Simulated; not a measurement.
BaGaGeH: do energies and stresses tell the same story?

Level of theory: DFT PBEsol, scalar-relativistic, plane waves, PAW.

Settings: cutoff 420 eV, Γ-centred mesh 12×12×8 on the computed 4-atom cell, Gaussian smearing of 0.01 eV; no spin polarisation.

Relaxed cell: P3m1, a = 4.306 Å, b = 4.306 Å, c = 5.094 Å, α = 90.00°, β = 90.00°, γ = 120.00°, 4 atoms in the primitive cell. Whether it is the stable form of this composition wasn't checked.

Energies at zero smearing and pressures from the stress tensor, at volumes with shape and atoms relaxed:
```json
{"V (Å³/atom)": "19.228", "E − E(first) (meV/atom)": "0.00", "P (GPa)": "3.29"}
{"V (Å³/atom)": "19.842", "E − E(first) (meV/atom)": "-9.14", "P (GPa)": "1.53"}
{"V (Å³/atom)": "20.456", "E − E(first) (meV/atom)": "-11.98", "P (GPa)": "-0.01"}
{"V (Å³/atom)": "21.069", "E − E(first) (meV/atom)": "-9.41", "P (GPa)": "-1.31"}
{"V (Å³/atom)": "21.683", "E − E(first) (meV/atom)": "-2.19", "P (GPa)": "-2.43"}
```

Problem. Check P = −dE/dV between neighbouring volumes, and get the bulk modulus from the pressures alone.

Solution. With 1 eV/Å³ = 160.2 GPa:
```
middle V (Å³/atom)  −ΔE/ΔV (GPa) mean P (GPa)
            19.535         2.386         2.410
            20.149         0.742         0.758
            20.762        -0.672        -0.660
            21.376        -1.883        -1.870
```

The two differ by 0.02 GPa at most. The mean of two end pressures misses the average over a step by about ΔV² P″/12, up to 0.02 GPa here; with that taken off 0.01 GPa remains. Around V = 20.456 Å³/atom, the two neighbours give B = −V ΔP/ΔV = 20.456 × 2.84 / 1.227 = 47.3 GPa, against B0 = 47.0 GPa from the Birch–Murnaghan fit of the energies.

Cost: 6 runs of about 22 core-minutes in all, on Arm Neoverse V1 (shared hosts).